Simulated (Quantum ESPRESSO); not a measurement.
LuSe under changes of volume

One of the cells (21.671 Å³/atom); the others are scaled copies at fixed shape and fractional positions:

```
Lu Se
1.0
     0.00000    2.78800    2.78800
     2.78800    0.00000    2.78800
     2.78800    2.78800    0.00000
Lu Se
1 1
Direct
  0.00000 0.00000 0.00000
  0.50000 0.50000 0.50000
```

```yaml
Program: Quantum ESPRESSO 7.5
Functional: PBE
Potentials_or_basis: SSSP 1.3 efficiency PBE
Cutoff: 748 eV
Density_cutoff: 5987 eV
k_mesh: 8 × 8 × 8
Occupations: fermi-dirac, width 0.05 eV
Spin: no spin polarisation
```

| volume (Å³/atom) | energy over the lowest point (meV/atom) | pressure (GPa) |
| --- | --- | --- |
| 20.371 | 61.28 | 10.1 |
| 20.804 | 37.18 | 7.6 |
| 21.238 | 19.61 | 5.2 |
| 21.671 | 7.93 | 3.2 |
| 22.104 | ? | ? |
| 22.538 | 0.00 | -0.3 |
| 22.971 | 2.53 | -1.7 |

Question: What does the run at 22.104 Å³/atom give?

Answer: Energy over the lowest point 1.59 meV/atom; pressure 1.3 GPa.

Worked out: A Birch-Murnaghan fit of order 3 (a polynomial in V^(-2/3)) to the other rows has its minimum at 22.48 Å³/atom with B0 = V·E''(V) = 82 GPa and B' = 4.8. It gives 1.61 meV/atom at 22.104 Å³/atom, against the run's 1.59, and -dE/dV = 1.4 GPa, against 1.3.

Energies are extrapolated to zero smearing.

Run times: 7 timed runs behind this (PBE single point; inputs of 2 atoms) took 56 to 60 s of wall time each (median 58 s), on one thread of Arm Neoverse V1. Launch command: `OMP_NUM_THREADS=1 pw.x -in pw.in > pw.out`. The hosts were shared, so the times are rough.
